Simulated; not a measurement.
Runs of the program on TaF3. The structure is cubic, space group Pm-3m (No. 221). The conventional cell has a = 3.901 Å, b = 3.901 Å, c = 3.901 Å, α = 90.00°, β = 90.00°, γ = 90.00°. Around Ta (site symmetry m-3m) lie 6 F at 1.95 Å. Around F (site symmetry 4/mmm) lie 2 Ta at 1.95 Å.

| task | level | cell | k mesh | cutoff (eV) | smearing | mesh quality | gap on the mesh (eV) | pressure (GPa) |
| --- | --- | --- | --- | --- | --- | --- | --- | --- |
| band structure | PBEsol | as given | 7 × 7 × 7 | 467 | fermi-dirac 0.05 eV | not flagged | - | 20.5 |
| phonons | PBEsol | as given | 7 × 7 × 7 | 501 | fermi-dirac 0.05 eV | not flagged | none | - |
| band structure | PBE | as given | 7 × 7 × 7 | 467 | fermi-dirac 0.05 eV | not flagged | - | (a) |
| relaxation of cell and atoms | PBEsol | relaxed to 5 GPa | 7 × 7 × 7 | - | fermi-dirac 0.05 eV | not flagged | - | 5.0 |
| relaxation of cell and atoms | PBEsol | relaxed to 20 GPa | 7 × 7 × 7 | - | fermi-dirac 0.05 eV | not flagged | - | 20.0 |
| relaxation of cell and atoms | PBEsol | relaxed to 30 GPa | 7 × 7 × 7 | - | fermi-dirac 0.05 eV | not flagged | - | 30.0 |
| single point | PBEsol | as given | 4 × 4 × 4 | 467 | fermi-dirac 0.03 eV | coarse | none | 20.5 |
| band structure | LDA | as given | 7 × 7 × 7 | 467 | fermi-dirac 0.05 eV | not flagged | - | 15.6 |

Alike in all rows: potentials or basis all-electron LAPW, scalar-relativistic; no spin polarisation; basis error allowed 0.002 eV/atom.

Q: Estimate the missing entries.

A: (a) 25.7.

Caveats: some runs use coarse meshes; spin-orbit coupling is left out, which moves the levels of the heavy elements (some runs); a metal's response needs a denser mesh (some runs); the k mesh is thin for a metal, which can move the energy by tens of meV per atom (some runs); so large a pressure means that the cell lies far from this level's equilibrium, or that cutoff or potentials fall short (some runs).

A k mesh can miss the band edges, and the runs leave out spin-orbit coupling on Ta.

A gap of «none» marks a metal or a gap under the smearing width.

Wall time of the runs: PBEsol single point (4 atoms), 7.7 s; LDA band structure (4 atoms), 21 s; PBE band structure (4 atoms), 22 s; PBEsol band structure (4 atoms), 23 s; PBEsol cell relaxation (3 runs, 4 atoms), 29 to 53 s each; PBEsol phonon run, 2.6 min. They ran on 2 threads of Arm Neoverse V1 or Arm Neoverse V2. Launch command: `dft run input.yaml --threads 2 --pin off --max-ram 8192MiB --backend cpu --events-out ev --progress --plain --runs-dir out`. This isn't a like-for-like benchmark. The hosts were shared, and the program was a development build.
